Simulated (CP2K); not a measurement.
# MgBr2 under changes of volume

One of the cells (26.232 Å³/atom); the others are scaled copies at fixed shape and fractional positions:

```xyz
3
Lattice="3.8100 0.0000 0.0000 -1.9050 3.2996 0.0000 0.0000 0.0000 6.2600" Properties=species:S:1:pos:R:3 pbc="T T T"
Br    1.9050    1.0999    4.6950
Br    0.0000    2.1997    1.5650
Mg    0.0000    0.0000    0.0000
```

| Property | Result |
| --- | --- |
| Program | CP2K 2026.2 |
| Functional | PBEsol |
| Potentials or basis | POTENTIAL_UZH Br GTH-PBE-q7, Mg GTH-PBE-q10; TZVP-MOLOPT-PBE-GTH basis |
| Density cutoff | 19048 eV |
| k mesh | 8 × 8 × 5 |
| Occupations | fermi-dirac, width 0.05 eV |
| Spin | no spin polarisation |

```csv
volume (Å³/atom),energy over the lowest point (meV/atom),pressure (GPa),gap on the mesh (eV)
24.658,15.86,3.1,4.19
25.183,7.42,2.1,4.10
25.707,2.24,1.1,4.02
26.232,0.00,0.3,3.94
26.757,?,?,?
27.281,3.13,-1.2,3.78
27.806,7.99,-1.8,3.71
```

Question: What does the run at 26.757 Å³/atom give?

Answer: Energy over the lowest point 0.38 meV/atom; pressure -0.5 GPa; gap on the mesh 3.86 eV.

Worked out: A Birch-Murnaghan fit of order 3 (a polynomial in V^(-2/3)) to the other rows has its minimum at 26.41 Å³/atom with B0 = V·E''(V) = 39 GPa and B' = 4.5 at fixed shape and positions, which overstates the stiffness. It gives 0.39 meV/atom at 26.757 Å³/atom, against the run's 0.38, and -dE/dV = -0.5 GPa, against -0.5. A straight line through the other rows of the gap, of slope -4 eV per unit of ln V (its deformation potential), gives 3.86 eV, against the run's 3.86.

Energies are extrapolated to zero smearing.

Caveats: the potentials were made for another functional, which shifts forces and pressure; this functional lacks dispersion, which binds the layers, so the pressure and a relaxed spacing across them are unreliable; the basis of atomic orbitals isn't converged, which shifts pressures, moduli and gaps; an odd mesh through Γ misses points on the zone boundary, where band edges often lie (some runs). Spin-orbit coupling on Br is left out.

Cost: 7 timed runs behind this (PBEsol single point; inputs of 3 atoms) took 36 to 48 s of wall time each (median 42 s), on one thread of Intel Xeon 6975P-C (Granite Rapids). Launch command: `OMP_NUM_THREADS=1 cp2k.psmp -i mgbr2_eos.inp -o mgbr2_eos.out`. The hosts were shared with other jobs.
